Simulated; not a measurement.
Runs of the program on Sb. It takes space group I4/mmm (No. 139, tetragonal). The conventional cell has a = 3.153 Å, b = 3.153 Å, c = 5.424 Å, α = 90.00°, β = 90.00°, γ = 90.00°. Sb (site symmetry 4/mmm) is surrounded by 12 Sb at 3.15 to 3.51 Å. This isn't the form of Sb at room conditions, which is rhombohedral.

| task | level | cell | cutoff (eV) | basis error allowed | gap on the mesh (eV) | pressure (GPa) | V0 of scaled cells (Å³/atom) | B0 (GPa) |
| --- | --- | --- | --- | --- | --- | --- | --- | --- |
| equation of state | PBE | as given | - | 0.0005 eV/atom | - | - | 27.74 | 59 |
| single point | PBE | as given | 185 | 0.001 eV/atom | none | (a) | - | - |
| equation of state | PBEsol | as given | - | 0.001 eV/atom | - | - | 26.44 | 68 |
| equation of state | r2SCAN | as given | - | 0.001 eV/atom | - | - | (b) | 61 |
| single point | PBE | cell strained at random at fixed volume | 186 | 0.001 eV/atom | none | 1.7 | - | - |
| equation of state | LDA | as given | - | 0.001 eV/atom | - | - | 25.98 | 71 |

Alike in all rows: potentials or basis all-electron LAPW, scalar-relativistic; no spin polarisation; k mesh 12 × 12 × 12; smearing fermi-dirac 0.05 eV.

Q: Estimate the missing entries.

A: (a) 1.8; (b) 27.48.

Caveats: the cell was scaled at fixed shape and fractional positions, which overstates the stiffness of a crystal with free parameters, most of all of layers and chains (some runs).

A k mesh can miss the band edges, and the runs leave out spin-orbit coupling on Sb.

A gap of «none» marks a metal or a gap under the smearing width.

Wall times: PBE single point (2 runs), 14 to 66 s each; PBEsol equation of state, 70 s; LDA equation of state, 71 s; r2SCAN equation of state, 90 s; PBE equation of state, 1.8 min. They ran on one thread of AMD EPYC 7R43 (Zen 3) or Intel Xeon Platinum 8488C (Sapphire Rapids). Each time covers all that its run computed. The hosts were shared, and the program was a development build.
